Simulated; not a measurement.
Space group P4_2/mnm (No. 136). a = 6.862 Å, b = 6.862 Å, c = 4.401 Å, α = 90.00°, β = 90.00°, γ = 90.00°
```
atom site symmetry x y z
  Ca    2a m.mm  0.0000  0.0000  0.0000
  Br    4f m.2m  0.8029  0.1971  0.5000
```

Equation of state of this CaBr$_{2}$ structure (not necessarily the ground state), with shape and atoms relaxed at each volume where symmetry leaves them free. The calculation used an electronic-structure code, DFT PBE, scalar-relativistic, plane waves, PAW.

Settings: cutoff 420 eV, Γ-centred mesh 4×4×6 on the computed 6-atom cell, Gaussian smearing of 0.02 eV; no spin polarisation.

```
V (Å³/atom) E − E(largest V) (meV/atom) P (GPa) gap on mesh (eV)
     30.397                        28.52     4.42              4.39
     31.434                         4.57     3.02              4.41
     32.470                       -11.04     1.84              4.43
     33.506                       -19.63     0.84              4.44
     34.543                       -22.28     0.00              4.45
     35.579                       -19.93    -0.72              4.39
     36.615                       -13.58    -1.27              4.30
     37.997                         0.00    -1.86              4.20
```

Question: Fit a third-order Birch–Murnaghan equation to E(V).

Answer: V0 = 34.55 Å³/atom, B0 = 25 GPa, B0' = 5.0.

Wall-clock times with 6 atoms in the input, where recorded: PBE fixed-volume relaxation (7 runs), 26 to 37 s each on one thread (processor not recorded); PBE cell relaxation, 38 s on one thread of Arm Neoverse V1. Each time covers all that its run computed. Some hosts were shared, and the program was a development build.
